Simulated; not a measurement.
**Straining Y2C**

Method: DFT PBE, scalar-relativistic, plane waves, PAW. Run with 420 eV cutoff, 12×12×2 k-mesh, Gaussian smearing of 0.10 eV, no spin polarisation.

Starting point, cell and atoms relaxed:

```yaml
crystal:
  lattice:
    - [3.60703, 0.00000, 0.00000]
    - [-1.80351, 3.12378, 0.00000]
    - [0.00000, 0.00000, 18.41772]
  atoms:
    - { symbol: Y, position: [0.00000, 0.00000, 0.73978] }
    - { symbol: Y, position: [0.33333, 0.66667, 0.92689] }
    - { symbol: Y, position: [0.66667, 0.33333, 0.07311] }
    - { symbol: Y, position: [0.00000, 0.00000, 0.26022] }
    - { symbol: Y, position: [0.33333, 0.66667, 0.40644] }
    - { symbol: Y, position: [0.66667, 0.33333, 0.59356] }
    - { symbol: C, position: [0.00000, 0.00000, 0.00000] }
    - { symbol: C, position: [0.66667, 0.33333, 0.33333] }
    - { symbol: C, position: [0.33333, 0.66667, 0.66667] }
```

Deformation: uniaxial strain along c, with the lengths of a and b and the atoms relaxed and the angles held, all within the symmetry that the strain leaves. Energies are extrapolated to zero smearing. Stress is positive in compression, on the Cartesian axes of the cell above.

```tsv
strain (%)	ΔE (meV/atom)	a (Å)	b (Å)	c (Å)	σxx (GPa)	σyy (GPa)	σzz (GPa)
-2.0	2.9	3.616	3.616	18.049	0.00	0.00	2.02
+0.0	0.0	3.607	3.607	18.418	0.04	0.04	-0.03
+2.0	2.7	3.600	3.600	18.786	0.01	0.01	-1.79
```

Wall time of the runs with 9 atoms in the input, where recorded: PBE single point, 27 s; PBE cell relaxation (2 runs), 2.7 to 3.3 min each. They ran on one thread (processor not recorded). Launch command of the longest: `dft run input.yaml --threads 1 --pin off --max-ram 1331MiB --backend cpu --events-out ev --progress --plain --runs-dir out`. Each time covers all that its run computed. The program was a development build.
